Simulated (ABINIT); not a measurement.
Set up this calculation in ABINIT 10.8.3 (patched build), as the native input.

```
Task                : single point
Functional          : LDA
Potentials or basis : JTH PAW LDA v2.0
Cutoff              : 544 eV
k mesh              : 9 × 9 × 9
Occupations         : fermi-dirac, width 0.05 eV
Spin                : no spin polarisation
Fine-grid cutoff    : 1088.46 eV
```

Crystal: TaP.

```xyz
4
Lattice="-1.6625 1.6625 5.7007 1.6625 -1.6625 5.7007 1.6625 1.6625 -5.7007" Properties=species:S:1:pos:R:3 pbc="T T T"
Ta    0.0000    0.0000    8.5463
Ta    1.6625    0.0000    5.6960
P     0.0000    0.0000    1.8974
P     0.0000    1.6625    4.7477
```

The cell is a database's computed one.

These files were run (other wordings do the same):

run.abi

```
pp_dirpath "./"
pseudos "Ta.LDA_PW-JTH.xml, P.LDA_PW-JTH.xml"

acell 11.6530004996 11.6530004996 11.6530004996
rprim
    -0.2696017156     0.2696017156     0.9244619137
     0.2696017156    -0.2696017156     0.9244619137
     0.2696017156     0.2696017156    -0.9244619137
ntypat 2
znucl 73 15
natom 4
typat 1 1 2 2
xred
     0.7495844200     0.7495844200     0.0000000000
     0.4995844200     0.9995844200     0.5000000000
     0.1664175700     0.1664175700     0.0000000000
     0.9164175700     0.4164175700     0.5000000000

ecut 20.0
pawecutdg 40.0

kptopt 1
ngkpt 9 9 9
nshiftk 1
shiftk 0.0 0.0 0.0

ixc 7

nband 22
occopt 3
tsmear 0.05 eV

nstep 100
tolvrs 1.0e-9

iomode 3
prtwf 0
prtden 0
prteig 0
prtebands 0
```

Potentials or basis: JTH PAW LDA v2.0.

Command:

```sh
$ abinit run.abi > log 2>&1
```

Results of the run:

| Quantity | Value |
| --- | --- |
| Pressure | -8.2 GPa |
| Largest force | 0.003 eV/Å |
| Band gap on the k mesh | none (metal or under the smearing width) |
| Valence electrons inside the program's atomic spheres | Ta 10.65; P 1.64 |

It took 2.5 min on 1 thread of INTEL(R) XEON(R) PLATINUM 8581C CPU @ 2.10GHz (Emerald Rapids), with other jobs on the host, peak memory 0.28 GiB.
